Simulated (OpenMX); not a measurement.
# CoTe (P6_3/mmc) in OpenMX: reference runs

Reference runs on CoTe: the cell as given and a disturbed copy.

All numbers are computed with OpenMX 3.8.5; they aren't measurements. Logs are shortened: lines on timing, memory, paths and dates and some standing lists are left out, and cuts for length are marked.

## 1. The structure

The structure is hexagonal, space group P6_3/mmc (No. 194). Conventional cell: a = 3.886 Å, b = 3.886 Å, c = 5.360 Å, α = 90.00°, β = 90.00°, γ = 120.00°. Te (site symmetry -6m2) has 6 Co at 2.61 Å as nearest neighbours. Co (site symmetry -3m) is surrounded by 6 Te at 2.61 Å and 2 Co at 2.68 Å.

## 2. Single point, PBE, collinear spin, ferromagnetic start

CoTe.dat

```
System.CurrrentDirectory             ./
System.Name                          CoTe
DATA.PATH                            ./DFT_DATA13
level.of.stdout                      1
level.of.fileout                     0
Species.Number                       2
<Definition.of.Atomic.Species
  Te  Te7.0-s3p2d2f1         Te_PBE13
  Co  Co6.0H-s3p2d2          Co_PBE13H
Definition.of.Atomic.Species>

Atoms.Number                         4
Atoms.SpeciesAndCoordinates.Unit     FRAC
<Atoms.SpeciesAndCoordinates
    1  Te    0.6666666667    0.3333333333    0.7500000000   8.000  8.000
    2  Te    0.3333333333    0.6666666667    0.2500000000   8.000  8.000
    3  Co    0.0000000000    0.0000000000    0.5000000000   9.500  7.500
    4  Co    0.0000000000    0.0000000000    0.0000000000   9.500  7.500
Atoms.SpeciesAndCoordinates>

Atoms.UnitVectors.Unit               Ang
<Atoms.UnitVectors
     3.8860000000    0.0000000000    0.0000000000
    -1.9430000000    3.3653747191    0.0000000000
     0.0000000000    0.0000000000    5.3600000000
Atoms.UnitVectors>

scf.XcType                           GGA-PBE
scf.SpinPolarization                 on
scf.ElectronicTemperature            580.226
scf.energycutoff                     500.0
scf.maxIter                          160
scf.EigenvalueSolver                 band
scf.Kgrid                            9 9 5
scf.Mixing.Type                      rmm-diisk
scf.Init.Mixing.Weight               0.01
scf.Min.Mixing.Weight                0.001
scf.Max.Mixing.Weight                0.2
scf.Mixing.History                   40
scf.Mixing.StartPulay                15
scf.criterion                        1.0e-8
scf.stress.tensor                    on
MD.Type                              nomd
```

Potentials or basis: OpenMX 2013 PBE set, Te7.0-s3p2d2f1, Co6.0H-s3p2d2, grid cutoff 500 Ry.

Started as:

```console
$ openmx CoTe.dat -nt 1 > CoTe.std
```

CoTe.out:

```text
Required cutoff energy (Ryd) for 3D-grids = 500.0000
      Used cutoff energy (Ryd) for 3D-grids = 494.1516, 494.1516, 498.6978
  Num. of grids of a-, b-, and c-axes = 45, 45, 72

  Num.Grid1.    45
  Num.Grid2.    45
  Num.Grid3.    72

  Cell_Volume =    473.039624487862 (Bohr^3)
  GridVol     =      0.003244441869 (Bohr^3)
  Cell vectors (bohr) of the grid cell (gtv)
    gtv_a =  0.163188337592,  0.000000000000,  0.000000000000
    gtv_b = -0.081594168796,  0.141325245955,  0.000000000000
    gtv_c =  0.000000000000,  0.000000000000,  0.140679601372
    |gtv_a| =  0.163188337592
    |gtv_b| =  0.163188337591
    |gtv_c| =  0.140679601372

***********************************************************

***********************************************************
                  SCF history at MD= 1
***********************************************************

   SCF=   1  NormRD=  1.000000000000  Uele= -78.850242449451
   SCF=   2  NormRD=  6.037565053048  Uele= -78.957125170112
   SCF=   3  NormRD=  6.015813686920  Uele= -78.965872851076
   SCF=   4  NormRD=  5.093055965541  Uele= -80.199695084187
   SCF=   5  NormRD=  4.616719059038  Uele= -80.419883379547
   SCF=   6  NormRD=  4.052167045530  Uele= -80.499422364399
   SCF=   7  NormRD=  3.625152694217  Uele= -80.587528140467
   SCF=   8  NormRD=  3.243459096510  Uele= -80.641392012142
   SCF=   9  NormRD=  2.917543966992  Uele= -80.684370158818
   SCF=  10  NormRD=  2.620849966358  Uele= -80.714592938899
[... 23 lines left out ...]
   SCF=  34  NormRD=  0.000361506474  Uele= -80.793909230251
   SCF=  35  NormRD=  0.000200702592  Uele= -80.793889533491
   SCF=  36  NormRD=  0.000073412763  Uele= -80.793893910478
   SCF=  37  NormRD=  0.000028629732  Uele= -80.793900329997
   SCF=  38  NormRD=  0.000014012975  Uele= -80.793900300053
   SCF=  39  NormRD=  0.000007593556  Uele= -80.793899605927
   SCF=  40  NormRD=  0.000002859490  Uele= -80.793899703877
   SCF=  41  NormRD=  0.000001602408  Uele= -80.793899769296
   SCF=  42  NormRD=  0.000000660896  Uele= -80.793899816273
   SCF=  43  NormRD=  0.000000268665  Uele= -80.793899821450

***********************************************************
        Total energy (Hartree) at MD = 1
***********************************************************

  Uele.        -80.793899821450

  Ukin.        284.321202189173
  UH0.       -4732.886860095682
  UH1.           0.022048199792
  Una.        -213.529431795286
  Unl.         -80.027572035671
  Uxc0.        -33.907356919481
  Uxc1.        -33.907356996991
  Ucore.      4319.114063373641
  Uhub.          0.000000000000
  Ucs.           0.000000000000
  Uzs.           0.000000000000
  Uzo.           0.000000000000
  Uef.           0.000000000000
  UvdW           0.000000000000
  Utot.       -490.801264080504

  Note:
[... 19 lines left out ...]
  (see also PRB 72, 045121(2005) for the energy contributions)

  Chemical potential (Hartree)      -0.140271566826

***********************************************************
           Eigenvalues (Hartree) of SCF KS-eq.
***********************************************************

   Chemical Potential (Hatree) =  -0.14027156682608
   Number of States            =  66.00000000000006
   Eigenvalues
              Up-spin           Down-spin

   kloop=0
   k1=  -0.44444 k2=  -0.44445 k3=  -0.40000

    1   -3.61028599784767  -3.61028598299155
    2   -3.61024829214484  -3.61024827728362
    3   -2.26740160605691  -2.26740159003446
    4   -2.26624111783269  -2.26624110179236
    5   -2.26472266529132  -2.26472265148260
    6   -2.26465291048923  -2.26465289667556
[... 77 lines left out ...]
   39    0.04926863683500   0.04926863810956
   40    0.15196575226026   0.15196575373247
   [... 50 higher levels ...]

   [... 200 further k-points ...]

   kloop=202
   k1=   0.00000 k2=  -0.00000 k3=   0.00000

    1   -3.61024628049430  -3.61024626563680
[... 56 lines left out ...]
  Decomposed Mulliken populations

    1   Te          Up spin      Down spin     Sum           Diff
            multiple
  s           0    0.909068643  0.909068636   1.818137279   0.000000007
   sum over m      0.909068643  0.909068636   1.818137279   0.000000007
  s           1   -0.003325071 -0.003325071  -0.006650141   0.000000000
   sum over m     -0.003325071 -0.003325071  -0.006650141   0.000000000
  s           2    0.002554572  0.002554573   0.005109145  -0.000000000
   sum over m      0.002554572  0.002554573   0.005109145  -0.000000000
   sum over m+mul  0.908298145  0.908298138   1.816596283   0.000000007
  px          0    0.629471756  0.629471760   1.258943516  -0.000000004
  py          0    0.629928876  0.629928879   1.259857755  -0.000000004
  pz          0    0.627023501  0.627023503   1.254047004  -0.000000003
   sum over m      1.886424133  1.886424143   3.772848275  -0.000000010
  px          1   -0.005123295 -0.005123295  -0.010246590   0.000000000
  py          1   -0.005123430 -0.005123430  -0.010246859   0.000000000
  pz          1   -0.004149833 -0.004149834  -0.008299667   0.000000000
   sum over m     -0.014396558 -0.014396558  -0.028793117   0.000000000
   sum over m+mul  1.872027574  1.872027584   3.744055159  -0.000000010
  d3z^2-r^2   0    1.000012255  1.000012255   2.000024510  -0.000000000
  dx^2-y^2    0    0.999923223  0.999923223   1.999846446  -0.000000000
  dxy         0    0.999961784  0.999961784   1.999923569  -0.000000000
  dxz         0    0.999963802  0.999963802   1.999927605  -0.000000000
  dyz         0    0.999960731  0.999960731   1.999921463  -0.000000000
   sum over m      4.999821796  4.999821796   9.999643592  -0.000000000
  d3z^2-r^2   1    0.051890839  0.051890841   0.103781680  -0.000000003
  dx^2-y^2    1    0.051933539  0.051933541   0.103867079  -0.000000002
  dxy         1    0.051896389  0.051896391   0.103792780  -0.000000002
  dxz         1    0.050505490  0.050505490   0.101010979   0.000000000
  dyz         1    0.050595925  0.050595925   0.101191851   0.000000000
   sum over m      0.256822181  0.256822188   0.513644369  -0.000000007
   sum over m+mul  5.256643977  5.256643984  10.513287962  -0.000000007
  f5z^2-3r^2  0    0.001484421  0.001484421   0.002968842  -0.000000000
  f5xz^2-xr^2 0    0.016920198  0.016920199   0.033840397  -0.000000001
  f5yz^2-yr^2 0    0.016912709  0.016912710   0.033825419  -0.000000001
  fzx^2-zy^2  0    0.005231175  0.005231175   0.010462351   0.000000000
  fxyz        0    0.005193363  0.005193363   0.010386726   0.000000000
  fx^3-3*xy^2 0    0.009572473  0.009572475   0.019144949  -0.000000002
  f3yx^2-y^3  0    0.003194809  0.003194809   0.006389619  -0.000000000
   sum over m      0.058509148  0.058509153   0.117018301  -0.000000005
   sum over m+mul  0.058509148  0.058509153   0.117018301  -0.000000005

    2   Te          Up spin      Down spin     Sum           Diff
            multiple
  s           0    0.909068643  0.909068636   1.818137279   0.000000007
   sum over m      0.909068643  0.909068636   1.818137279   0.000000007
  s           1   -0.003325071 -0.003325071  -0.006650141   0.000000000
   sum over m     -0.003325071 -0.003325071  -0.006650141   0.000000000
  s           2    0.002554572  0.002554573   0.005109145  -0.000000000
   sum over m      0.002554572  0.002554573   0.005109145  -0.000000000
   sum over m+mul  0.908298145  0.908298138   1.816596282   0.000000007
  px          0    0.629471756  0.629471759   1.258943515  -0.000000004
  py          0    0.629928875  0.629928879   1.259857754  -0.000000004
  pz          0    0.627023500  0.627023503   1.254047003  -0.000000003
   sum over m      1.886424131  1.886424141   3.772848272  -0.000000010
  px          1   -0.005123295 -0.005123295  -0.010246590   0.000000000
  py          1   -0.005123430 -0.005123430  -0.010246859   0.000000000
  pz          1   -0.004149833 -0.004149834  -0.008299667   0.000000000
   sum over m     -0.014396558 -0.014396558  -0.028793117   0.000000000
   sum over m+mul  1.872027573  1.872027583   3.744055156  -0.000000010
  d3z^2-r^2   0    1.000012255  1.000012255   2.000024510  -0.000000000
  dx^2-y^2    0    0.999923223  0.999923223   1.999846446  -0.000000000
  dxy         0    0.999961784  0.999961784   1.999923569  -0.000000000
  dxz         0    0.999963802  0.999963802   1.999927605  -0.000000000
  dyz         0    0.999960731  0.999960731   1.999921463  -0.000000000
   sum over m      4.999821796  4.999821796   9.999643592  -0.000000000
  d3z^2-r^2   1    0.051890838  0.051890841   0.103781680  -0.000000003
  dx^2-y^2    1    0.051933538  0.051933541   0.103867079  -0.000000002
  dxy         1    0.051896389  0.051896391   0.103792780  -0.000000002
  dxz         1    0.050505490  0.050505490   0.101010979   0.000000000
  dyz         1    0.050595925  0.050595925   0.101191850   0.000000000
   sum over m      0.256822181  0.256822188   0.513644368  -0.000000007
   sum over m+mul  5.256643977  5.256643984  10.513287961  -0.000000007
  f5z^2-3r^2  0    0.001484421  0.001484421   0.002968842  -0.000000000
  f5xz^2-xr^2 0    0.016920198  0.016920199   0.033840397  -0.000000001
  f5yz^2-yr^2 0    0.016912709  0.016912710   0.033825419  -0.000000001
  fzx^2-zy^2  0    0.005231175  0.005231175   0.010462350   0.000000000
  fxyz        0    0.005193363  0.005193363   0.010386726   0.000000000
  fx^3-3*xy^2 0    0.009572473  0.009572475   0.019144949  -0.000000002
  f3yx^2-y^3  0    0.003194809  0.003194809   0.006389619  -0.000000000
   sum over m      0.058509148  0.058509153   0.117018301  -0.000000005
   sum over m+mul  0.058509148  0.058509153   0.117018301  -0.000000005

    3   Co          Up spin      Down spin     Sum           Diff
            multiple
  s           0    0.999278167  0.999278167   1.998556333   0.000000000
   sum over m      0.999278167  0.999278167   1.998556333   0.000000000
  s           1    0.207103931  0.207103931   0.414207863   0.000000000
   sum over m      0.207103931  0.207103931   0.414207863   0.000000000
  s           2   -0.005172778 -0.005172778  -0.010345557   0.000000000
   sum over m     -0.005172778 -0.005172778  -0.010345557   0.000000000
   sum over m+mul  1.201209320  1.201209320   2.402418640   0.000000000
  px          0    0.998577186  0.998577186   1.997154371  -0.000000000
  py          0    0.998603245  0.998603245   1.997206489  -0.000000000
  pz          0    0.998757494  0.998757494   1.997514988   0.000000000
   sum over m      2.995937924  2.995937924   5.991875849  -0.000000000
  px          1    0.078638443  0.078638442   0.157276885   0.000000000
[... 36 lines left out ...]
  d3z^2-r^2   0    0.794670139  0.794670024   1.589340163   0.000000115
  dx^2-y^2    0    0.802773306  0.802773229   1.605546536   0.000000077
  dxy         0    0.804779799  0.804779724   1.609559523   0.000000075
  dxz         0    0.774595120  0.774594963   1.549190083   0.000000157
  dyz         0    0.774726718  0.774726561   1.549453279   0.000000156
   sum over m      3.951545082  3.951544502   7.903089584   0.000000580
  d3z^2-r^2   1    0.000363046  0.000363044   0.000726091   0.000000002
  dx^2-y^2    1    0.003299900  0.003299899   0.006599799   0.000000001
  dxy         1    0.003406366  0.003406364   0.006812730   0.000000001
  dxz         1    0.006183313  0.006183310   0.012366623   0.000000004
  dyz         1    0.006220045  0.006220041   0.012440086   0.000000004
   sum over m      0.019472670  0.019472659   0.038945329   0.000000012
   sum over m+mul  3.971017752  3.971017160   7.942034913   0.000000592

***********************************************************
       xyz-coordinates (Ang) and forces (Hartree/Bohr)
***********************************************************

<coordinates.forces
  4
    1    Te     1.94300   1.12179   4.02000  -0.000160645874  0.000157242180  0.000000003309
    2    Te    -0.00000   2.24358   1.34000   0.000160645960 -0.000157242180 -0.000000003309
    3    Co     0.00000   0.00000   2.68000  -0.000000000047 -0.000000000000 -0.000000000111
    4    Co     0.00000   0.00000   0.00000  -0.000000000046 -0.000000000000  0.000000000111
coordinates.forces>

***********************************************************
       Fractional coordinates of the final structure
***********************************************************

     1     Te     0.66666666670000   0.33333333330000   0.75000000000000
     2     Te     0.33333333330000   0.66666666670000   0.25000000000000
     3     Co     0.00000000000000   0.00000000000000   0.50000000000000
     4     Co     0.00000000000000   0.00000000000000   0.00000000000000
```

It took 16 min on 1 thread of Arm Neoverse V1, shared host; peak memory 1.6 GiB.

What came out:

| Property | Result |
| --- | --- |
| Free energy | -13355.4151 eV |
| Pressure | 5.6 GPa |
| Largest force | 0.012 eV/Å |
| Band gap on the k mesh | none (metal or under the smearing width) |
| Net moment | 0.00 μB per cell |
| Mulliken charges | Te -0.19; Co +0.19 e |

Forces in eV/Å, atoms in the order of the input:
```
Te  -0.008  0.008  0.000
Te   0.008 -0.008  0.000
Co   0.000  0.000  0.000
Co   0.000  0.000  0.000
```

Caveat: Mulliken charges move with the basis; the starting moments collapsed, and a magnetic state may lie lower; the basis of atomic orbitals isn't converged, which shifts pressures, moduli and gaps. The run has no spin-orbit coupling, so splittings on Te are missing.

(Part 1 of 2 ends here.)
